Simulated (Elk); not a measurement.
# Polar Kerr spectrum of PrAg (Pm-3m)

```yaml
crystal:
  lattice:
    - [3.78000, 0.00000, 0.00000]
    - [0.00000, 3.78000, 0.00000]
    - [0.00000, 0.00000, 3.78000]
  atoms:
    - { symbol: Pr, position: [0.50000, 0.50000, 0.50000] }
    - { symbol: Ag, position: [0.00000, 0.00000, 0.00000] }
```

Geometry: a structure as deposited in COD; nothing is relaxed.

Functional, mesh and filling: PBE, 8×8×8 k mesh, Fermi–Dirac smearing of 0.03 eV. Elk is version 11.2.3 with local patches, all-electron APW+lo. Site moments are integrated in spheres about the atoms. Seed fields start moments on Pr1↑.

Spin–orbit coupling is on, with moments along z. The ground state is converged again, to looser thresholds, on a 12×12×12 mesh, where the moments are read and the optical conductivity of independent particles is summed with a Lorentzian width of 0.5 eV and a Drude term of the same width. θ + iε = −σxy/(σxx √(1 + 4πiσxx/ω)) for light along z, polarised along x, and the spin magnetisation along +z, which has the majority spins' angular momentum along −z.

```
ħω (eV)  rotation θ (°)  ellipticity ε (°)  Re σxx (10¹⁵ s⁻¹)  ω Im σxy (10³⁰ s⁻²)
   0.30          +0.126             -0.098               5.90               -0.055
   0.50          +0.180             -0.108               4.96               -0.108
   0.70          +0.230             -0.102               4.24               -0.146
   0.90          +0.283             -0.081               3.75               -0.175
   1.10          +0.329             -0.029               3.40               -0.197
   1.30          +0.343             +0.048               3.14               -0.199
   1.50          +0.305             +0.122               2.98               -0.177
   1.70          +0.236             +0.148               2.90               -0.144
   1.90          +0.187             +0.126               2.86               -0.119
   2.10          +0.178             +0.095               2.84               -0.114
   2.29          +0.196             +0.084               2.84               -0.126
   2.49          +0.217             +0.098               2.83               -0.146
   2.69          +0.230             +0.138               2.79               -0.164
   2.89          +0.209             +0.196               2.74               -0.167
   3.09          +0.148             +0.237               2.72               -0.147
   3.29          +0.072             +0.243               2.74               -0.116
   3.49          -0.002             +0.214               2.80               -0.078
   3.69          -0.051             +0.154               2.93               -0.036
   3.89          -0.067             +0.092               3.10               -0.002
   4.09          -0.068             +0.042               3.26               +0.028
   4.29          -0.067             -0.009               3.37               +0.061
   4.49          -0.051             -0.074               3.44               +0.086
   4.69          +0.009             -0.132               3.48               +0.059
   4.89          +0.091             -0.142               3.50               -0.026
   5.09          +0.154             -0.113               3.51               -0.120
   5.29          +0.191             -0.069               3.50               -0.192
   5.49          +0.212             -0.023               3.51               -0.249
   5.69          +0.220             +0.036               3.52               -0.296
   5.89          +0.188             +0.107               3.50               -0.282
   6.09          +0.105             +0.151               3.39               -0.164
   6.29          +0.003             +0.125               3.20               -0.001
   6.49          -0.057             +0.031               3.00               +0.080
   6.68          -0.035             -0.076               2.82               +0.029
   6.88          +0.044             -0.135               2.64               -0.092
```

Q: What spin and orbital moments go with this spectrum?

A: Site moments (μB): Pr1 2.29, Ag2 0.01. Cell moment 2.46 μB. Orbital moments in the spheres (μB, signed like the spin moments): Pr1 -1.550, Ag2 +0.002.

Elk makes no search for lower states. An unnamed-code run of the same cell ends with similar spin moments, but no second code checked the orbital moments or the optical spectrum, which moves with the basis, the empty states and the mesh. Without U a semilocal functional puts the f levels too near the Fermi level, which can change moments and the order of magnetic states; site and cell moments are spin moments. With open f shells a run can end in a state that isn't the lowest. Elk adds the coupling by second variation, which makes splittings of heavy p states low. The state reached may lie above the lowest one, so it isn't offered as the ground state. None of this fixes the real material's magnetic order: only patterns that fit the cell were computed, at zero temperature, with a functional that can overstate moments.

Run time: the Elk run behind this (2 atoms in its input) needed 7 min of wall time on 2 threads of Arm Neoverse V1. Launch command: `OMP_NUM_THREADS=2 elk`. The host was shared, so the time is rough.
